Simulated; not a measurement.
Run, NaNbS₂

The input, for the program (plane waves, PAW):

```yaml
crystal:
  lattice:
    - [1.705829, 2.954581, 0.0]
    - [-1.705829, 2.954581, 0.0]
    - [0.0, 0.0, 14.716959]
  atoms:
    - { symbol: S, position: [0.3333, 0.3334, 0.142] }
    - { symbol: S, position: [0.6666, 0.6667, 0.642] }
    - { symbol: S, position: [0.3333, 0.3334, 0.358] }
    - { symbol: S, position: [0.6667, 0.6667, 0.858] }
    - { symbol: Nb, position: [0.0, 0.0, 0.25] }
    - { symbol: Nb, position: [0.0, 0.0, 0.75] }
    - { symbol: Na, position: [0.0, 0.0, 0.0] }
    - { symbol: Na, position: [0.0, 0.0, 0.5] }
  symmetry: { tolerance: 0.0003 }
kpoints:
  mp_grid: { grid: [11, 11, 3], shift: [0, 0, 0] }
  band_path:
    path:
      - [0.0, 0.0, 0.0]
      - [0.49999987, -1.3e-07, 0.0]
      - [0.66666654, 0.33333321, 0.0]
      - [0.0, 0.0, 0.0]
      - [0.0, 0.0, 0.5]
      - [0.49999987, -1.3e-07, 0.5]
      - [0.66666654, 0.33333321, 0.5]
      - [0.0, 0.0, 0.5]
      - [0.49999987, -1.3e-07, 0.5]
      - [0.49999987, -1.3e-07, 0.0]
      - [0.66666654, 0.33333321, 0.5]
    npoints: 6
magnetization:
  spin_polarized: false
scf:
  occupations: { method: fermi_dirac }
  lower_state_search: "off"
  max_iter: 200
hamiltonian:
  pseudopotentials: { kind: paw }
  xc: pbe
basis:
  ecutwfc: 420
  fft_grid_basis: typed
output:
  forces: true
  stress: true
  eigenvalues: true
  bader: true
  populations: true
  elf: true
  write_potential: true
  volumetric_format: npy
  dos:
    e_range: [-12, 8]
    de: 0.05
    projected: { site_lists: { Na: [Na], Nb: [Nb], S: [S] } }
checkpoint:
  read: saved_state
```

The run starts from an earlier solution of this cell. 

Excerpt of what it printed:

```
Free energy (F): -15695.5446 eV
Harris-Foulkes:  -15695.5446 eV  (|F-HF|=1.49e-7)
Internal energy: -15695.5408 eV  (E = F + TS)
E sigma→0 (E₀):  -15695.5427 eV
Entropy (-TS):   -0.0038 eV (-0.474 meV/atom)
Fermi energy:    9.9870 eV
--- Stress (GPa, compression-positive) ---
       -0.7695       0.0000       0.0000
        0.0000      -0.7695       0.0000
        0.0000       0.0000      -5.0446
  P = ⅓ Tr σ = -2.1945 GPa (-21.945 kbar)
--- Löwdin populations: 8 sites ---
  site symbol       q [e]
     0      S      6.3823
     1      S      6.3823
     2      S      6.3823
     3      S      6.3823
     4     Nb     12.6977
     5     Nb     12.6977
     6     Na      8.3456
     7     Na      8.3456
  spilling = 0.0056 (of n_electrons = 68.0000)
```

Origin: a database entry at a rescaled volume.

Timing: the run behind this (8 atoms in its input) needed 66 s of wall time on one thread (processor not recorded). The program was a development build.
